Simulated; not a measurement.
# A sublattice moved along a line in W₃O₈

All numbers below come from an electronic-structure code, DFT PBEsol, scalar-relativistic, plane waves, PAW. Cutoff 420 eV, Γ-centred 8×8×10 k-points, Gaussian smearing of 0.15 eV. Spin–orbit coupling is left out, which can shift energies with elements as heavy as these. No spin polarisation. Energies are free energies at this smearing, counted from the undisturbed cell; pressure is positive in compression.

Reference structure (relaxed at this level; it needn't be the usual structure):

```xyz
11
Lattice="3.2408 -5.1041 0.0000 3.2408 5.1041 0.0000 0.0000 0.0000 3.7819" Properties=species:S:1:pos:R:3 pbc="T T T"
W     0.0000    0.0000    0.0000
W     3.2408   -1.8947    0.0000
W     3.2408    1.8947    0.0000
O     3.2408    0.0000    0.0000
O     0.0000    0.0000    1.8909
O     3.2408   -1.9516    1.8909
O     3.2408    1.9516    1.8909
O     1.2257    1.5008    0.0000
O     5.2559   -1.5008    0.0000
O     1.2257   -1.5008    0.0000
O     5.2559    1.5008    0.0000
```

Every W atom is moved by x along the Cartesian unit vector (0.000, 0.000, 1.000); the cell and all other atoms stay fixed. The cell is metallic on the mesh throughout.

```
  x (Å)  ΔE (meV/cell)
-0.1000          268.2
-0.0500           63.4
 0.0000            0.0
 0.0125            3.9
 0.0250           15.6
 0.0375           35.3
 0.0625          100.1
 0.0750          146.0
 0.0875          201.9
```

**Question.** Predict the pressure (GPa) at each point.

**Answer.**
| x (Å) | pressure (GPa) |
| --- | --- |
| -0.1000 | 2.4 |
| -0.0500 | 0.6 |
| 0.0000 | 0.0 |
| 0.0125 | 0.1 |
| 0.0250 | 0.2 |
| 0.0375 | 0.4 |
| 0.0625 | 1.0 |
| 0.0750 | 1.4 |
| 0.0875 | 1.8 |

Cost: 9 runs of about 16 core-minutes in all, on Arm Neoverse V2 (shared hosts).